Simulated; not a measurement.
## Li$_{3}$Hg: do energies and stresses tell the same story?

Level of theory: DFT r2SCAN, scalar-relativistic, plane waves, PAW.

Settings: cutoff 500 eV, Γ-centred mesh 12×12×12 on the computed 4-atom cell, Gaussian smearing of 0.10 eV; no spin polarisation.

Relaxed cell: Fm-3m, a = 6.504 Å, b = 6.504 Å, c = 6.504 Å, α = 90.00°, β = 90.00°, γ = 90.00°, 4 atoms in the primitive cell. Whether it is the stable form of this composition wasn't checked.

Energies at zero smearing and pressures from the stress tensor, at volumes with shape and atoms relaxed:
| V (Å³/atom) | E − E(first) (meV/atom) | P (GPa) |
| --- | --- | --- |
| 16.161 | 0.00 | 1.90 |
| 16.677 | -4.43 | 0.88 |
| 17.192 | -5.82 | 0.01 |
| 17.708 | -4.63 | -0.74 |
| 18.224 | -1.21 | -1.38 |

Task: Check P = −dE/dV between neighbouring volumes, and get the bulk modulus from the pressures alone.

Result: With 1 eV/Å³ = 160.2 GPa:
```json
{"middle V (Å³/atom)": "16.419", "−ΔE/ΔV (GPa)": "1.375", "mean P (GPa)": "1.391"}
{"middle V (Å³/atom)": "16.935", "−ΔE/ΔV (GPa)": "0.434", "mean P (GPa)": "0.445"}
{"middle V (Å³/atom)": "17.450", "−ΔE/ΔV (GPa)": "-0.371", "mean P (GPa)": "-0.365"}
{"middle V (Å³/atom)": "17.966", "−ΔE/ΔV (GPa)": "-1.062", "mean P (GPa)": "-1.059"}
```

The two differ by 0.02 GPa at most. The mean of two end pressures misses the average over a step by about ΔV² P″/12, up to 0.01 GPa here; with that taken off 0.01 GPa remains. Around V = 17.192 Å³/atom, the two neighbours give B = −V ΔP/ΔV = 17.192 × 1.62 / 1.032 = 27.0 GPa, against B0 = 26.7 GPa from the Birch–Murnaghan fit of the energies.

Spin–orbit coupling is left out, which can shift energies with elements as heavy as these.

Wall-clock times with 4 atoms in the input, where recorded: r2SCAN single point (5 runs), 13 to 57 s each; r2SCAN cell relaxation, 42 s. They ran on one thread (processor not recorded). The times give a sense of scale, and aren't a controlled comparison. The program was a development build.
